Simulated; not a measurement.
## Pressure coefficients of GdIn

```
CELL_PARAMETERS angstrom
3.83000 0.00000 0.00000
0.00000 3.83000 0.00000
0.00000 0.00000 3.83000
ATOMIC_POSITIONS crystal
Gd 0.00000 0.00000 0.00000
In 0.50000 0.50000 0.50000
```

The cell is COD entry 2310167, as deposited and not checked against the literature; nothing was relaxed.

Where the f shell is localised, expect the real compound to differ from this run without U.

Other magnetic orders may lie lower; this is the state that the run reached.

No spin–orbit coupling, which matters for the heavy atoms here.

These are results of DFT, PBE, all-electron LAPW, scalar-relativistic, not measurements.

Settings: a Γ-centred 9×9×9 k mesh, Fermi–Dirac smearing of 0.05 eV, basis error target 0.25 meV/atom, spin-polarised from start moments Gd1 7 μB.

The cell is scaled evenly with fractional coordinates held.

```csv
V/V(cell),P (GPa),cell moment (μB)
0.9405,2.85,7.207
0.9700,0.99,7.211
1.0000,-0.62,7.212
1.0300,-1.97,7.213
```

(1) From the rows at 0.9700 and 1.0300, what is the bulk modulus at the cell's volume?

(2) How does the moment scale with volume?

(3) Predict the row at V/V(cell) = 1.0600. How far is a linear estimate of P off?

Results:

(1) B = −ΔP/Δln V = −[(-1.97) − (0.99)]/0.06002 = 49.3 GPa.

(2) dln M/dln V = ln(7.213/7.211)/0.06002 = 0.00: the moment hardly moves, as with a saturated or integer moment.

(3) P = -3.11 GPa, moment 7.214 μB. The linear estimate P(cell) − B ln(V/V(cell)) = -3.49 GPa misses by 0.38 GPa, since the modulus falls on expansion.

Cost: 5 timed runs behind this (inputs of 2 atoms) needed 80 s to 2.2 min of wall time each (median 80 s), on one thread (processor not recorded). The program was a development build.
